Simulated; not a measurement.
# CuCl2 (I4/mmm): notebook, part 2 of 2

The steps go on from the part before.

## 5. Single point, r2SCAN, 46.50 Å³/atom

input.yaml reads:

```yaml
crystal:
  lattice:
    - [-2.254859, 2.254859, 6.859903]
    - [2.254859, -2.254859, 6.859903]
    - [2.254859, 2.254859, -6.859903]
  atoms:
    - { symbol: Cu, position: [0.0, 0.0, 0.0] }
    - { symbol: Cl, position: [0.0, 0.5, 0.5] }
    - { symbol: Cl, position: [0.5, 0.0, 0.5] }
hamiltonian:
  xc: r2scan
  pseudopotentials: { kind: paw }
kpoints:
  mp_grid: { grid: [8, 8, 8] }
scf:
  occupations: { method: fermi_dirac, width: 0.05 }
output:
  forces: true
  stress: true
  eigenvalues: true
```

Launch:

```console
dft run input.yaml --threads 2 --pin off --max-ram 5632MiB --backend cpu --events-out ev --progress --plain --runs-dir out
```

Run time: 13 s. Hardware: 2 threads of Intel Xeon at 2.70GHz, shared host; peak memory 0.83 GiB.

It converged, with:

```
Free energy            : -8799.6013 eV
Pressure               : -0.3 GPa
Band gap on the k mesh : none (metal or under the smearing width)
```

Caveat: an odd number of electrons without spin polarisation forces a metal; a magnetic or distorted state may lie lower; the run has no spin polarisation; semilocal functionals often make such compounds metallic where correlation or magnetic order opens a gap, which also shifts bond lengths; the PAW data sets come from PBE, with cores solved anew for the run's functional, which leaves a small shift of forces and pressure.

## 6. Single point, r2SCAN, 47.43 Å³/atom (volume scaled by 1.02)

Edit input.yaml of step 5 so:

```diff
@@ -2,5 +2,5 @@
   lattice:
-    - [-2.254859, 2.254859, 6.859903]
-    - [2.254859, -2.254859, 6.859903]
-    - [2.254859, 2.254859, -6.859903]
+    - [-2.2697922763, 2.2697922763, 6.9053341452]
+    - [2.2697922763, -2.2697922763, 6.9053341452]
+    - [2.2697922763, 2.2697922763, -6.9053341452]
   atoms:
@@ -20 +20,5 @@
   eigenvalues: true
+  write_density: true
+  write_potential: true
+  elf: true
+  volumetric_format: npy
```

Potentials or basis: built-in PAW.

Launch:

```console
dft run input.yaml --threads 2 --pin off --max-ram 5632MiB --backend cpu --events-out ev --progress --plain --runs-dir out
```

It took 24 s on 2 threads of Intel Xeon at 2.70GHz, shared host; peak memory 1.5 GiB.

The run converged. Its results:

- Free energy: -8799.5929 eV
- Pressure: -0.7 GPa
- Band gap on the k mesh: none (metal or under the smearing width)

Caveat: an odd number of electrons without spin polarisation forces a metal; a magnetic or distorted state may lie lower; the run has no spin polarisation; semilocal functionals often make such compounds metallic where correlation or magnetic order opens a gap, which also shifts bond lengths; the PAW data sets come from PBE, with cores solved anew for the run's functional, which leaves a small shift of forces and pressure.

## 7. Single point, r2SCAN, 48.36 Å³/atom (volume scaled by 1.04)

Edit input.yaml of step 6 so:

```diff
@@ -2,5 +2,5 @@
   lattice:
-    - [-2.2697922763, 2.2697922763, 6.9053341452]
-    - [2.2697922763, -2.2697922763, 6.9053341452]
-    - [2.2697922763, 2.2697922763, -6.9053341452]
+    - [-2.2845316001, 2.2845316001, 6.9501752337]
+    - [2.2845316001, -2.2845316001, 6.9501752337]
+    - [2.2845316001, 2.2845316001, -6.9501752337]
   atoms:
```

Launch:

```console
dft run input.yaml --threads 2 --pin off --max-ram 5632MiB --backend cpu --events-out ev --progress --plain --runs-dir out
```

It took 24 s on 2 threads of Intel Xeon at 2.70GHz, shared host; peak memory 1.5 GiB.

The run converged. Its results:

```yaml
Free_energy: -8799.5775 eV
Pressure: -1.1 GPa
Band_gap_on_the_k_mesh: none (metal or under the smearing width)
```

Caveat: an odd number of electrons without spin polarisation forces a metal; a magnetic or distorted state may lie lower; the run has no spin polarisation; semilocal functionals often make such compounds metallic where correlation or magnetic order opens a gap, which also shifts bond lengths; the PAW data sets come from PBE, with cores solved anew for the run's functional, which leaves a small shift of forces and pressure.

## 8. Single point, r2SCAN, 49.29 Å³/atom (volume scaled by 1.06)

Edit input.yaml of step 7 so:

```diff
@@ -2,5 +2,5 @@
   lattice:
-    - [-2.2845316001, 2.2845316001, 6.9501752337]
-    - [2.2845316001, -2.2845316001, 6.9501752337]
-    - [2.2845316001, 2.2845316001, -6.9501752337]
+    - [-2.2990831492, 2.2990831492, 6.9944450594]
+    - [2.2990831492, -2.2990831492, 6.9944450594]
+    - [2.2990831492, 2.2990831492, -6.9944450594]
   atoms:
```

Launch:

```console
dft run input.yaml --threads 2 --pin off --max-ram 5632MiB --backend cpu --events-out ev --progress --plain --runs-dir out
```

Wall time 24 s (2 threads of Intel Xeon at 2.70GHz, shared host); peak memory 1.5 GiB.

It converged, with:

- Free energy: -8799.5558 eV
- Pressure: -1.4 GPa
- Band gap on the k mesh: none (metal or under the smearing width)

Caveat: an odd number of electrons without spin polarisation forces a metal; a magnetic or distorted state may lie lower; the run has no spin polarisation; semilocal functionals often make such compounds metallic where correlation or magnetic order opens a gap, which also shifts bond lengths; the PAW data sets come from PBE, with cores solved anew for the run's functional, which leaves a small shift of forces and pressure.

## 9. Equation of state, r2SCAN

Potentials or basis: built-in PAW.

This step only gathers the single runs of the series.

Results:

| Quantity | Value |
| --- | --- |
| Equilibrium volume | 45.98 Å³/atom |
| Bulk modulus at fixed shape and positions | 24 GPa |
| Pressure derivative of the bulk modulus | 4.8 |

Energy against volume, from the lowest point:
```tsv
volume (Å³/atom)	energy (meV/atom)
43.714	8.95
44.644	2.81
45.574	0.00
46.505	0.16
47.435	2.95
48.365	8.09
49.295	15.31
```

Caveat: the cell was scaled at fixed shape and fractional positions, which overstates the stiffness of a crystal with free parameters, most of all of layers and chains; the PAW data sets were made with another functional, which shifts forces and pressure a little; the run has no spin polarisation.

## 10. Phonons, PBE

input.yaml reads:

```yaml
crystal:
  lattice:
    - [-2.254859, 2.254859, 6.859903]
    - [2.254859, -2.254859, 6.859903]
    - [2.254859, 2.254859, -6.859903]
  atoms:
    - { symbol: Cu, position: [0.0, 0.0, 0.0] }
    - { symbol: Cl, position: [0.0, 0.5, 0.5] }
    - { symbol: Cl, position: [0.5, 0.0, 0.5] }
hamiltonian:
  xc: pbe
  pseudopotentials: { kind: paw }
kpoints:
  mp_grid: { grid: [8, 8, 8] }
scf:
  occupations: { method: fermi_dirac, width: 0.05 }
phonons:
  method: dfpt
```

Potentials or basis: built-in PAW.

Launch:

```console
dft run input.yaml --threads 2 --pin off --max-ram 5632MiB --backend cpu --events-out ev --progress --plain --runs-dir out
```

The log of the run:

```text
Warning: RAYON_NUM_THREADS=2 ignored (pool sized by the plan → 2); use --threads N
zone centre: on kpoints.mp_grid the ground state, and the responses unless they are solved on pairs of k-points, stand on 95 of the mesh's 512 k-points, reduced under 8 symmetry operations, with k and −k counted as one. Each operation leaves every solved displacement unchanged or reverses it
Engine: dft, x86_64-unknown-linux-gnu
Pseudopotentials: kind: paw
Pseudopotential: Cu, paw, valence charge 19, recommended cutoff 420 eV (normal), Cu.paw
Pseudopotential: Cl, paw, valence charge 7, recommended cutoff 420 eV (normal), Cl.paw
Functional definition: PBE
  parameter kappa = 0.804
  parameter beta = 0.06672455060314922
  exchange = pbe_x(kappa = kappa, mu = beta*pi^2/3)
  correlation = pbe_c(beta = beta)
Crystal: 3 atoms, lattice volume = 139.514 Å³
Basis set: ecut = 420 eV, 2759 PW (Γ), exchange–correlation on 108×108×108 points (8 copies of the dense FFT grid, shifted against one another)
Bands: 21, of which v1, the nominal top of the filled ones, is band 17 counted from 1 (16 counted from 0)
Symmetry: 16 space group operations
k-points: 95 of 512 (irreducible under 8 space group operations)
Non-local potential: Cu, projectors of the file, l = 0: 3, l = 1: 2, l = 2: 3, l = 3: 1
Non-local potential: Cl, projectors of the file, l = 0: 2, l = 1: 2, l = 2: 2
PAW form: soft (Blöchl's): semilocal exchange-correlation on the pseudo side does not see the compensation charge
[... 20 lines left out ...]
Free energy (F): -8785.122459 eV
Harris-Foulkes:  -8785.122459 eV  (|F-HF|=1.64e-11)
Internal energy: -8785.105162 eV  (E = F + TS)
E sigma→0 (E₀):  -8785.113810 eV
Entropy (-TS):   -0.017297 eV (-5.766 meV/atom)
Fermi energy:    -1.848030 eV
--- Per-component energies (eV) ---
  E_band       = -795.287405
  E_kinetic    = 618.843978
  E_local      = -9458.850616  (includes V_loc(G=0)·N_el)
  E_nonlocal   = 453.173947
  E_hartree    = 4200.133929
  E_xc         = -300.533988
  E_vxc        = -355.176130  (∫ρ·V_xc dr)
  E_paw        = -2985.887467  (= ΣΔE_a)
  E_vpaw       = -453.546877  (= ΣTr[D̂ρ^β])
  E_aug_tail   = 0.000457  (compensation charges beyond the density's cutoff)
  E_ewald      = -1311.985403
  E_smearing   = -0.017297  (= −TS)
  E_closure    = -0.000000  (closes the sum)
  Σ components = -8785.122459   (vs F -8785.122459, Δ=0.00e0)
--- Band table (eV; the first three rows and the last of 95) ---
  k-point 0: bands = ["-113.3875", "-70.9617", "-70.9617", "-70.4008", "-16.4767", "-15.3414", "-5.6497", "-5.6497", "-4.1809", "-3.8076", "-3.4681", "-3.3624", "-3.3624", "-3.1428", "-2.8335", "-2.5210", "-2.5210", "1.3260", "3.9074", "6.0682", "7.1443"]
  k-point 1: bands = ["-113.3875", "-70.9617", "-70.9617", "-70.4008", "-16.3831", "-15.4051", "-5.9922", "-5.7112", "-4.2215", "-4.0912", "-3.6084", "-3.2720", "-3.1939", "-3.1106", "-2.6897", "-2.6318", "-2.1951", "1.9863", "4.1757", "5.6620", "7.5647"]
  k-point 2: bands = ["-113.3874", "-70.9617", "-70.9617", "-70.4008", "-16.1407", "-15.5521", "-6.7553", "-5.8784", "-4.8577", "-4.2809", "-3.9692", "-3.0050", "-2.7938", "-2.7486", "-2.6478", "-2.3754", "-1.4180", "3.3756", "4.7077", "4.9995", "7.2080"]
  k-point 94: bands = ["-113.3874", "-70.9617", "-70.9617", "-70.4008", "-16.4766", "-15.3414", "-5.6500", "-5.6500", "-4.1996", "-3.8076", "-3.4681", "-3.3623", "-3.3623", "-3.1399", "-2.8308", "-2.5210", "-2.5210", "1.3998", "4.2265", "5.4569", "7.8414"]
--- Phonons (Γ-DFPT): 5 representative perturbations + reference, on 95 of 512 k-points (Σ response iterations 15) ---
  k mesh reduced under 8 symmetry operations, with k and −k counted as one. Each operation leaves every solved displacement unchanged or reverses it
  ASR residual: 3.027e-4 → 0.000e0 eV/Å²; symmetrization residual: 2.895e-6 eV/Å²
  ASR residual per site (eV/Å²): 1.05e-4 3.03e-4 3.03e-4
  Γ frequencies (cm⁻¹): -72.60 -66.77 0.00 0.00 0.00 74.93 74.93 332.73 332.73
  non-analytic LO–TO correction: not included (Born effective charges unavailable; polar crystals: no LO–TO splitting at Γ)
```

second_order_force_constants.tsv:

```text
# format = dft-second-order-force-constants/2
# a1_ang = -2.254859e0 2.254859e0 6.859903e0
[... 45 lines left out ...]
2	0	0	0	0	0	9.322011962276592e-1	3.944304526105059e-31	7.446929118297312e-33	1.9721522630525295e-31	-8.471406609534341e0	6.753594338317907e-32	-7.446929118297312e-33	1.2967928292207387e-31	2.7471270992953123e-1
2	1	0	0	0	1	-1.7097868472517084e0	-9.860761315262648e-32	-4.3654412072777355e-33	9.860761315262648e-32	-1.7097868472517084e0	3.030129779169251e-32	1.052841702931689e-32	-3.18420417472023e-32	2.0621075830234759e-1
2	2	0	0	0	2	7.775856510240492e-1	-2.9582283945787943e-31	-3.081487911019576e-33	-2.9582283945787943e-31	1.018119345678605e1	-9.783724117487158e-32	-3.081487911019579e-33	-9.783724117487156e-32	-4.809234682318788e-1
```

It took 2.8 min on 2 threads of Intel Xeon at 2.70GHz, shared host; peak memory 1.3 GiB.

What came out:

| Quantity | Value |
| --- | --- |
| Free energy | -8785.1225 eV |
| Band gap on the k mesh | none (metal or under the smearing width) |
| Highest phonon frequency at Γ | 333 cm⁻¹ |
| Most unstable mode | 73i cm⁻¹ |

Phonon frequencies in cm⁻¹ (negative: imaginary):
```tsv
q point	frequencies
(0.000, 0.000, 0.000)	-73 -67 0 0 0 75 75 333 333
```

Caveat: some modes are imaginary; an odd number of electrons without spin polarisation forces a metal; a magnetic or distorted state may lie lower; the run has no spin polarisation; semilocal functionals often make such compounds metallic where correlation or magnetic order opens a gap, which also shifts bond lengths. With open d or f shells a metallic result of PBE can be an artefact of self-interaction; +U or a hybrid may open a gap.
